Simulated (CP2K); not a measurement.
Crystal: ScCu.

```xyz
2
Lattice="3.2560 0.0000 0.0000 0.0000 3.2560 0.0000 0.0000 0.0000 3.2560" Properties=species:S:1:pos:R:3 pbc="T T T"
Cu    0.0000    0.0000    0.0000
Sc    1.6280    1.6280    1.6280
```

Base run:

```yaml
Program: CP2K 2026.2
Functional: AM05
Potentials_or_basis: POTENTIAL_UZH Cu GTH-PBE-q11, Sc GTH-PBE-q11; TZVP-MOLOPT-PBE-GTH basis
Density_cutoff: 9184 eV
k_mesh: 8 × 8 × 8
Occupations: fermi-dirac, width 0.05 eV
Spin: no spin polarisation
```

Its results: band gap on the k mesh none (metal or under the smearing width); pressure -3.8 GPa.

Question: After a change of settings the same cell gave: band gap on the k mesh none (metal or under the smearing width); pressure -7.2 GPa. Which change was it?
A. functional from AM05 to LDA
B. functional from AM05 to r2SCAN
C. functional from AM05 to optB88-vdW
D. functional from AM05 to PBEsol

Answer: A.

LDA binds more tightly than AM05, so the same cell stands under less pressure.

Caveats: the potentials were made for another functional, which shifts forces and pressure; the basis of atomic orbitals isn't converged, which shifts pressures, moduli and gaps.

Timing: 7 timed runs behind this (inputs of 2 atoms) took 1.7 to 4.2 min of wall time each (median 1.9 min), on one thread of Arm Neoverse V2. For example: LDA single point, 1.7 min; AM05 single point, 1.8 min; PBE single point, 1.9 min; r2SCAN single point, 4.2 min. This isn't a like-for-like benchmark. The hosts were shared with other jobs.
